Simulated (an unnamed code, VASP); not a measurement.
# InAs: VASP beside the unnamed code, part 5 of 5

Aim: how closely do two programs agree when they are given the same cell, functional and k mesh? The structure shown is the end of the unnamed-code relaxation below.

VASP 6.6.1 and the unnamed code.

So far. Step 6 (VASP: single point, PBEsol, pair 2): The run ends at a pressure of 1.13 GPa.

## Step 9: VASP: single point, PBEsol, pair 3

Level of this step: PBEsol; plane waves and PAW (As, In_d) (VASP).

The same cell, functional, mesh and smearing now go to VASP, with its own data sets.

INCAR reads:

```
SYSTEM = InAs
PREC = Accurate
ENCUT = 500
EDIFF = 1E-06
NELM = 120
ISMEAR = 0
SIGMA = 0.015
LREAL = .FALSE.
ALGO = Normal
GGA = PS
NBANDS = 15
LORBIT = 11
LWAVE = .FALSE.
LCHARG = .FALSE.
ISIF = 2
ISYM = 2
LASPH = .TRUE.
GGA_COMPAT = .FALSE.
EFERMI = MIDGAP
KPAR = 2
```

POSCAR reads:

```
InAs
1.0
    0.0000000000      3.1045390708      2.9741969409
    3.1045390708      0.0000000000      2.9741969409
    3.1045390708      3.1045390708      0.0000000000
As In
1 1
Direct
    0.7499947627      0.7499947627      0.7499740758
    0.0000052373      0.0000052373      0.0000259242
```

KPOINTS reads:

```
Points of the shifted mesh
1728
Reciprocal
 0.0416666667  0.0416666667  0.0416666667 1
 0.0416666667  0.0416666667  0.1250000000 1
 0.0416666667  0.0416666667  0.2083333333 1
 0.0416666667  0.0416666667  0.2916666667 1
 0.0416666667  0.0416666667  0.3750000000 1
 0.0416666667  0.0416666667  0.4583333333 1
 0.0416666667  0.0416666667  0.5416666667 1
 0.0416666667  0.0416666667  0.6250000000 1
 0.0416666667  0.0416666667  0.7083333333 1
 0.0416666667  0.0416666667  0.7916666667 1
 0.0416666667  0.0416666667  0.8750000000 1
 0.0416666667  0.0416666667  0.9583333333 1
 0.0416666667  0.1250000000  0.0416666667 1
 0.0416666667  0.1250000000  0.1250000000 1
 0.0416666667  0.1250000000  0.2083333333 1
 0.0416666667  0.1250000000  0.2916666667 1
 0.0416666667  0.1250000000  0.3750000000 1
 0.0416666667  0.1250000000  0.4583333333 1
 0.0416666667  0.1250000000  0.5416666667 1
 0.0416666667  0.1250000000  0.6250000000 1
 0.0416666667  0.1250000000  0.7083333333 1
 0.0416666667  0.1250000000  0.7916666667 1
 0.0416666667  0.1250000000  0.8750000000 1
 0.0416666667  0.1250000000  0.9583333333 1
 0.0416666667  0.2083333333  0.0416666667 1
 0.0416666667  0.2083333333  0.1250000000 1
 0.0416666667  0.2083333333  0.2083333333 1
 0.0416666667  0.2083333333  0.2916666667 1
 0.0416666667  0.2083333333  0.3750000000 1
 0.0416666667  0.2083333333  0.4583333333 1
 0.0416666667  0.2083333333  0.5416666667 1
 0.0416666667  0.2083333333  0.6250000000 1
 0.0416666667  0.2083333333  0.7083333333 1
 0.0416666667  0.2083333333  0.7916666667 1
 0.0416666667  0.2083333333  0.8750000000 1
 0.0416666667  0.2083333333  0.9583333333 1
 0.0416666667  0.2916666667  0.0416666667 1
 0.0416666667  0.2916666667  0.1250000000 1
 0.0416666667  0.2916666667  0.2083333333 1
 0.0416666667  0.2916666667  0.2916666667 1
 0.0416666667  0.2916666667  0.3750000000 1
 0.0416666667  0.2916666667  0.4583333333 1
 0.0416666667  0.2916666667  0.5416666667 1
 0.0416666667  0.2916666667  0.6250000000 1
 0.0416666667  0.2916666667  0.7083333333 1
 0.0416666667  0.2916666667  0.7916666667 1
 0.0416666667  0.2916666667  0.8750000000 1
 0.0416666667  0.2916666667  0.9583333333 1
 0.0416666667  0.3750000000  0.0416666667 1
 0.0416666667  0.3750000000  0.1250000000 1
 0.0416666667  0.3750000000  0.2083333333 1
 0.0416666667  0.3750000000  0.2916666667 1
 0.0416666667  0.3750000000  0.3750000000 1
 0.0416666667  0.3750000000  0.4583333333 1
 0.0416666667  0.3750000000  0.5416666667 1
 0.0416666667  0.3750000000  0.6250000000 1
 0.0416666667  0.3750000000  0.7083333333 1
 0.0416666667  0.3750000000  0.7916666667 1
 0.0416666667  0.3750000000  0.8750000000 1
 0.0416666667  0.3750000000  0.9583333333 1
 0.0416666667  0.4583333333  0.0416666667 1
 0.0416666667  0.4583333333  0.1250000000 1
 0.0416666667  0.4583333333  0.2083333333 1
 0.0416666667  0.4583333333  0.2916666667 1
 0.0416666667  0.4583333333  0.3750000000 1
 0.0416666667  0.4583333333  0.4583333333 1
 0.0416666667  0.4583333333  0.5416666667 1
 0.0416666667  0.4583333333  0.6250000000 1
 0.0416666667  0.4583333333  0.7083333333 1
 0.0416666667  0.4583333333  0.7916666667 1
 0.0416666667  0.4583333333  0.8750000000 1
 0.0416666667  0.4583333333  0.9583333333 1
 0.0416666667  0.5416666667  0.0416666667 1
 0.0416666667  0.5416666667  0.1250000000 1
 0.0416666667  0.5416666667  0.2083333333 1
 0.0416666667  0.5416666667  0.2916666667 1
 0.0416666667  0.5416666667  0.3750000000 1
 0.0416666667  0.5416666667  0.4583333333 1
 0.0416666667  0.5416666667  0.5416666667 1
 0.0416666667  0.5416666667  0.6250000000 1
 0.0416666667  0.5416666667  0.7083333333 1
 0.0416666667  0.5416666667  0.7916666667 1
 0.0416666667  0.5416666667  0.8750000000 1
 0.0416666667  0.5416666667  0.9583333333 1
 0.0416666667  0.6250000000  0.0416666667 1
 0.0416666667  0.6250000000  0.1250000000 1
 0.0416666667  0.6250000000  0.2083333333 1
 0.0416666667  0.6250000000  0.2916666667 1
 0.0416666667  0.6250000000  0.3750000000 1
 0.0416666667  0.6250000000  0.4583333333 1
 0.0416666667  0.6250000000  0.5416666667 1
 0.0416666667  0.6250000000  0.6250000000 1
 0.0416666667  0.6250000000  0.7083333333 1
 0.0416666667  0.6250000000  0.7916666667 1
 0.0416666667  0.6250000000  0.8750000000 1
 0.0416666667  0.6250000000  0.9583333333 1
 0.0416666667  0.7083333333  0.0416666667 1
 0.0416666667  0.7083333333  0.1250000000 1
 0.0416666667  0.7083333333  0.2083333333 1
 0.0416666667  0.7083333333  0.2916666667 1
 0.0416666667  0.7083333333  0.3750000000 1
 0.0416666667  0.7083333333  0.4583333333 1
 0.0416666667  0.7083333333  0.5416666667 1
 0.0416666667  0.7083333333  0.6250000000 1
 0.0416666667  0.7083333333  0.7083333333 1
 0.0416666667  0.7083333333  0.7916666667 1
 0.0416666667  0.7083333333  0.8750000000 1
 0.0416666667  0.7083333333  0.9583333333 1
 0.0416666667  0.7916666667  0.0416666667 1
 0.0416666667  0.7916666667  0.1250000000 1
 0.0416666667  0.7916666667  0.2083333333 1
 0.0416666667  0.7916666667  0.2916666667 1
[... 1390 lines left out ...]
 0.8750000000  0.4583333333  0.1250000000 1
 0.8750000000  0.4583333333  0.2083333333 1
 0.8750000000  0.4583333333  0.2916666667 1
 0.8750000000  0.4583333333  0.3750000000 1
 0.8750000000  0.4583333333  0.4583333333 1
 0.8750000000  0.4583333333  0.5416666667 1
 0.8750000000  0.4583333333  0.6250000000 1
 0.8750000000  0.4583333333  0.7083333333 1
 0.8750000000  0.4583333333  0.7916666667 1
 0.8750000000  0.4583333333  0.8750000000 1
 0.8750000000  0.4583333333  0.9583333333 1
 0.8750000000  0.5416666667  0.0416666667 1
 0.8750000000  0.5416666667  0.1250000000 1
 0.8750000000  0.5416666667  0.2083333333 1
 0.8750000000  0.5416666667  0.2916666667 1
 0.8750000000  0.5416666667  0.3750000000 1
 0.8750000000  0.5416666667  0.4583333333 1
 0.8750000000  0.5416666667  0.5416666667 1
 0.8750000000  0.5416666667  0.6250000000 1
 0.8750000000  0.5416666667  0.7083333333 1
 0.8750000000  0.5416666667  0.7916666667 1
 0.8750000000  0.5416666667  0.8750000000 1
 0.8750000000  0.5416666667  0.9583333333 1
 0.8750000000  0.6250000000  0.0416666667 1
 0.8750000000  0.6250000000  0.1250000000 1
 0.8750000000  0.6250000000  0.2083333333 1
 0.8750000000  0.6250000000  0.2916666667 1
 0.8750000000  0.6250000000  0.3750000000 1
 0.8750000000  0.6250000000  0.4583333333 1
 0.8750000000  0.6250000000  0.5416666667 1
 0.8750000000  0.6250000000  0.6250000000 1
 0.8750000000  0.6250000000  0.7083333333 1
 0.8750000000  0.6250000000  0.7916666667 1
 0.8750000000  0.6250000000  0.8750000000 1
 0.8750000000  0.6250000000  0.9583333333 1
 0.8750000000  0.7083333333  0.0416666667 1
 0.8750000000  0.7083333333  0.1250000000 1
 0.8750000000  0.7083333333  0.2083333333 1
 0.8750000000  0.7083333333  0.2916666667 1
 0.8750000000  0.7083333333  0.3750000000 1
 0.8750000000  0.7083333333  0.4583333333 1
 0.8750000000  0.7083333333  0.5416666667 1
 0.8750000000  0.7083333333  0.6250000000 1
 0.8750000000  0.7083333333  0.7083333333 1
 0.8750000000  0.7083333333  0.7916666667 1
 0.8750000000  0.7083333333  0.8750000000 1
 0.8750000000  0.7083333333  0.9583333333 1
 0.8750000000  0.7916666667  0.0416666667 1
 0.8750000000  0.7916666667  0.1250000000 1
 0.8750000000  0.7916666667  0.2083333333 1
 0.8750000000  0.7916666667  0.2916666667 1
 0.8750000000  0.7916666667  0.3750000000 1
 0.8750000000  0.7916666667  0.4583333333 1
 0.8750000000  0.7916666667  0.5416666667 1
 0.8750000000  0.7916666667  0.6250000000 1
 0.8750000000  0.7916666667  0.7083333333 1
 0.8750000000  0.7916666667  0.7916666667 1
 0.8750000000  0.7916666667  0.8750000000 1
 0.8750000000  0.7916666667  0.9583333333 1
 0.8750000000  0.8750000000  0.0416666667 1
 0.8750000000  0.8750000000  0.1250000000 1
 0.8750000000  0.8750000000  0.2083333333 1
 0.8750000000  0.8750000000  0.2916666667 1
 0.8750000000  0.8750000000  0.3750000000 1
 0.8750000000  0.8750000000  0.4583333333 1
 0.8750000000  0.8750000000  0.5416666667 1
 0.8750000000  0.8750000000  0.6250000000 1
 0.8750000000  0.8750000000  0.7083333333 1
 0.8750000000  0.8750000000  0.7916666667 1
 0.8750000000  0.8750000000  0.8750000000 1
 0.8750000000  0.8750000000  0.9583333333 1
 0.8750000000  0.9583333333  0.0416666667 1
 0.8750000000  0.9583333333  0.1250000000 1
 0.8750000000  0.9583333333  0.2083333333 1
 0.8750000000  0.9583333333  0.2916666667 1
 0.8750000000  0.9583333333  0.3750000000 1
 0.8750000000  0.9583333333  0.4583333333 1
 0.8750000000  0.9583333333  0.5416666667 1
 0.8750000000  0.9583333333  0.6250000000 1
 0.8750000000  0.9583333333  0.7083333333 1
 0.8750000000  0.9583333333  0.7916666667 1
 0.8750000000  0.9583333333  0.8750000000 1
 0.8750000000  0.9583333333  0.9583333333 1
 0.9583333333  0.0416666667  0.0416666667 1
 0.9583333333  0.0416666667  0.1250000000 1
 0.9583333333  0.0416666667  0.2083333333 1
 0.9583333333  0.0416666667  0.2916666667 1
 0.9583333333  0.0416666667  0.3750000000 1
 0.9583333333  0.0416666667  0.4583333333 1
 0.9583333333  0.0416666667  0.5416666667 1
 0.9583333333  0.0416666667  0.6250000000 1
 0.9583333333  0.0416666667  0.7083333333 1
 0.9583333333  0.0416666667  0.7916666667 1
 0.9583333333  0.0416666667  0.8750000000 1
 0.9583333333  0.0416666667  0.9583333333 1
 0.9583333333  0.1250000000  0.0416666667 1
 0.9583333333  0.1250000000  0.1250000000 1
 0.9583333333  0.1250000000  0.2083333333 1
 0.9583333333  0.1250000000  0.2916666667 1
 0.9583333333  0.1250000000  0.3750000000 1
 0.9583333333  0.1250000000  0.4583333333 1
 0.9583333333  0.1250000000  0.5416666667 1
 0.9583333333  0.1250000000  0.6250000000 1
 0.9583333333  0.1250000000  0.7083333333 1
 0.9583333333  0.1250000000  0.7916666667 1
 0.9583333333  0.1250000000  0.8750000000 1
 0.9583333333  0.1250000000  0.9583333333 1
 0.9583333333  0.2083333333  0.0416666667 1
 0.9583333333  0.2083333333  0.1250000000 1
 0.9583333333  0.2083333333  0.2083333333 1
 0.9583333333  0.2083333333  0.2916666667 1
 0.9583333333  0.2083333333  0.3750000000 1
 0.9583333333  0.2083333333  0.4583333333 1
 0.9583333333  0.2083333333  0.5416666667 1
 0.9583333333  0.2083333333  0.6250000000 1
 0.9583333333  0.2083333333  0.7083333333 1
 0.9583333333  0.2083333333  0.7916666667 1
 0.9583333333  0.2083333333  0.8750000000 1
 0.9583333333  0.2083333333  0.9583333333 1
 0.9583333333  0.2916666667  0.0416666667 1
 0.9583333333  0.2916666667  0.1250000000 1
 0.9583333333  0.2916666667  0.2083333333 1
 0.9583333333  0.2916666667  0.2916666667 1
 0.9583333333  0.2916666667  0.3750000000 1
 0.9583333333  0.2916666667  0.4583333333 1
 0.9583333333  0.2916666667  0.5416666667 1
 0.9583333333  0.2916666667  0.6250000000 1
 0.9583333333  0.2916666667  0.7083333333 1
 0.9583333333  0.2916666667  0.7916666667 1
 0.9583333333  0.2916666667  0.8750000000 1
 0.9583333333  0.2916666667  0.9583333333 1
 0.9583333333  0.3750000000  0.0416666667 1
 0.9583333333  0.3750000000  0.1250000000 1
 0.9583333333  0.3750000000  0.2083333333 1
 0.9583333333  0.3750000000  0.2916666667 1
 0.9583333333  0.3750000000  0.3750000000 1
 0.9583333333  0.3750000000  0.4583333333 1
 0.9583333333  0.3750000000  0.5416666667 1
 0.9583333333  0.3750000000  0.6250000000 1
 0.9583333333  0.3750000000  0.7083333333 1
 0.9583333333  0.3750000000  0.7916666667 1
 0.9583333333  0.3750000000  0.8750000000 1
 0.9583333333  0.3750000000  0.9583333333 1
 0.9583333333  0.4583333333  0.0416666667 1
 0.9583333333  0.4583333333  0.1250000000 1
 0.9583333333  0.4583333333  0.2083333333 1
 0.9583333333  0.4583333333  0.2916666667 1
 0.9583333333  0.4583333333  0.3750000000 1
 0.9583333333  0.4583333333  0.4583333333 1
 0.9583333333  0.4583333333  0.5416666667 1
 0.9583333333  0.4583333333  0.6250000000 1
 0.9583333333  0.4583333333  0.7083333333 1
 0.9583333333  0.4583333333  0.7916666667 1
 0.9583333333  0.4583333333  0.8750000000 1
 0.9583333333  0.4583333333  0.9583333333 1
 0.9583333333  0.5416666667  0.0416666667 1
 0.9583333333  0.5416666667  0.1250000000 1
 0.9583333333  0.5416666667  0.2083333333 1
 0.9583333333  0.5416666667  0.2916666667 1
 0.9583333333  0.5416666667  0.3750000000 1
 0.9583333333  0.5416666667  0.4583333333 1
 0.9583333333  0.5416666667  0.5416666667 1
 0.9583333333  0.5416666667  0.6250000000 1
 0.9583333333  0.5416666667  0.7083333333 1
 0.9583333333  0.5416666667  0.7916666667 1
 0.9583333333  0.5416666667  0.8750000000 1
 0.9583333333  0.5416666667  0.9583333333 1
 0.9583333333  0.6250000000  0.0416666667 1
 0.9583333333  0.6250000000  0.1250000000 1
 0.9583333333  0.6250000000  0.2083333333 1
 0.9583333333  0.6250000000  0.2916666667 1
 0.9583333333  0.6250000000  0.3750000000 1
 0.9583333333  0.6250000000  0.4583333333 1
 0.9583333333  0.6250000000  0.5416666667 1
 0.9583333333  0.6250000000  0.6250000000 1
 0.9583333333  0.6250000000  0.7083333333 1
 0.9583333333  0.6250000000  0.7916666667 1
 0.9583333333  0.6250000000  0.8750000000 1
 0.9583333333  0.6250000000  0.9583333333 1
 0.9583333333  0.7083333333  0.0416666667 1
 0.9583333333  0.7083333333  0.1250000000 1
 0.9583333333  0.7083333333  0.2083333333 1
 0.9583333333  0.7083333333  0.2916666667 1
 0.9583333333  0.7083333333  0.3750000000 1
 0.9583333333  0.7083333333  0.4583333333 1
 0.9583333333  0.7083333333  0.5416666667 1
 0.9583333333  0.7083333333  0.6250000000 1
 0.9583333333  0.7083333333  0.7083333333 1
 0.9583333333  0.7083333333  0.7916666667 1
 0.9583333333  0.7083333333  0.8750000000 1
 0.9583333333  0.7083333333  0.9583333333 1
 0.9583333333  0.7916666667  0.0416666667 1
 0.9583333333  0.7916666667  0.1250000000 1
 0.9583333333  0.7916666667  0.2083333333 1
 0.9583333333  0.7916666667  0.2916666667 1
 0.9583333333  0.7916666667  0.3750000000 1
 0.9583333333  0.7916666667  0.4583333333 1
 0.9583333333  0.7916666667  0.5416666667 1
 0.9583333333  0.7916666667  0.6250000000 1
 0.9583333333  0.7916666667  0.7083333333 1
 0.9583333333  0.7916666667  0.7916666667 1
 0.9583333333  0.7916666667  0.8750000000 1
 0.9583333333  0.7916666667  0.9583333333 1
 0.9583333333  0.8750000000  0.0416666667 1
 0.9583333333  0.8750000000  0.1250000000 1
 0.9583333333  0.8750000000  0.2083333333 1
 0.9583333333  0.8750000000  0.2916666667 1
 0.9583333333  0.8750000000  0.3750000000 1
 0.9583333333  0.8750000000  0.4583333333 1
 0.9583333333  0.8750000000  0.5416666667 1
 0.9583333333  0.8750000000  0.6250000000 1
 0.9583333333  0.8750000000  0.7083333333 1
 0.9583333333  0.8750000000  0.7916666667 1
 0.9583333333  0.8750000000  0.8750000000 1
 0.9583333333  0.8750000000  0.9583333333 1
 0.9583333333  0.9583333333  0.0416666667 1
 0.9583333333  0.9583333333  0.1250000000 1
 0.9583333333  0.9583333333  0.2083333333 1
 0.9583333333  0.9583333333  0.2916666667 1
 0.9583333333  0.9583333333  0.3750000000 1
 0.9583333333  0.9583333333  0.4583333333 1
 0.9583333333  0.9583333333  0.5416666667 1
 0.9583333333  0.9583333333  0.6250000000 1
 0.9583333333  0.9583333333  0.7083333333 1
 0.9583333333  0.9583333333  0.7916666667 1
 0.9583333333  0.9583333333  0.8750000000 1
 0.9583333333  0.9583333333  0.9583333333 1
```

Potentials, in the order of the species: As and In_d (PBE family, release 64).

Launch:

```
$ mpirun -np 2 vasp_std
```

Numbers of over 12 decimals in the logs are rounded to 6 here.

The log of the run:

```text
[... set-up lines as in an earlier step ...]
 entering main loop
       N       E                     dE             d eps       ncg     rms          rms(c)
DAV:   1     0.111219416617E+03    0.11122E+03   -0.81740E+03 52109   0.124E+03
DAV:   2    -0.102791855143E+01   -0.11225E+03   -0.10802E+03 55970   0.298E+02
DAV:   3    -0.856547268275E+01   -0.75376E+01   -0.74945E+01 66764   0.785E+01
DAV:   4    -0.875835482768E+01   -0.19288E+00   -0.19282E+00 63291   0.141E+01
[...]
DAV:  10    -0.848170812910E+01   -0.63572E-04   -0.11531E-04 81963   0.148E-01    0.624E-02
DAV:  11    -0.848172699334E+01   -0.18864E-04   -0.53717E-05 61080   0.100E-01    0.470E-02
DAV:  12    -0.848172714298E+01   -0.14964E-06   -0.53370E-06 56617   0.239E-02
   1 F= -.84817271E+01 E0= -.84817271E+01  d E =-.576723E-45
```

Hardware: 2 MPI ranks of AMD EPYC 9R45 (Zen 5), shared host.

From OUTCAR (step 9):

```text
  Total       -0.4671768     -0.4671768      0.0232425     -0.0010586     -0.0024928     -0.0024928
  in kB      -13.0556305    -13.0556305      0.6495303     -0.0295835     -0.0696636     -0.0696637
  external PRESSURE =      -8.4872436 kB  Pullay stress =       0.0000000 kB

 POSITION                                       TOTAL-FORCE (eV/Angst)
 -----------------------------------------------------------------------------------
      4.65671      4.65671      4.46126        -0.000075     -0.000075     -0.000059
      0.00010      0.00010      0.00003         0.000075      0.000075      0.000059
 -----------------------------------------------------------------------------------
    total drift:                               -0.000001     -0.000001      0.000000

  FREE ENERGIE OF THE ION-ELECTRON SYSTEM (eV)
  ---------------------------------------------------
  free  energy   TOTEN  =        -8.4817271430 eV

  energy  without entropy=       -8.4817271430  energy(sigma->0) =       -8.48172714

[... 1 part as in an earlier step ...]

[... 2 further parts left out ...]
[key lines of the parts left out:]
E-fermi :   4.1802
```

The run ends at a pressure of -0.85 GPa, with forces up to 1.2e-4 eV/Å.

## Step 10: Side by side

What differs besides the data sets and the points named for the pairs above, as far as they apply: the data sets hold 28 valence electrons in the unnamed code (on its PAW soft_1 files) and 18 in VASP. Total energies have different zeros and are not compared.

Both answers:

```tsv
quantity	unnamed code	VASP	difference
pressure (GPa)	-0.92	-0.85	-0.07
gap on the k mesh (eV)	0.288	0.290	-0.002
```

A gap on the mesh is an upper bound, since the band edges may lie between its points.

## Step 11: What came out

```
difference in gap on the k mesh (single point, PBEsol, pair 1) : -5.9e-4 eV
difference in gap on the k mesh (single point, PBEsol, pair 2) : -0.0023 eV
difference in gap on the k mesh (single point, PBEsol, pair 3) : -0.0015 eV
```

In words: The difference in gap on the k mesh is -0.0023 eV (single point, PBEsol, pair 2), within the 0.08 eV picked in this series as the mark of a large difference. The data sets hold unlike numbers of valence electrons (28 in the unnamed code and 18 in VASP), so part of the differences may come from the potentials. Such differences can come from data sets, numerical settings and the points named under the comparisons, not from the functional's error against experiment.

[Lines on the potential files, build, host, timing and source positions are cut from VASP's logs without a mark.]

[Logs are printed without paths, hosts, clocks, repeated set-up lines and the standing remarks that a program may print on its own settings, such as how far it seeks lower states.]

[Hosts, paths, dates, database ids (printed as entryN), source tags and the programs' standing remarks are cut or masked in the printed files.]

[VASP runs that did not converge can be left out without a line of their own.]
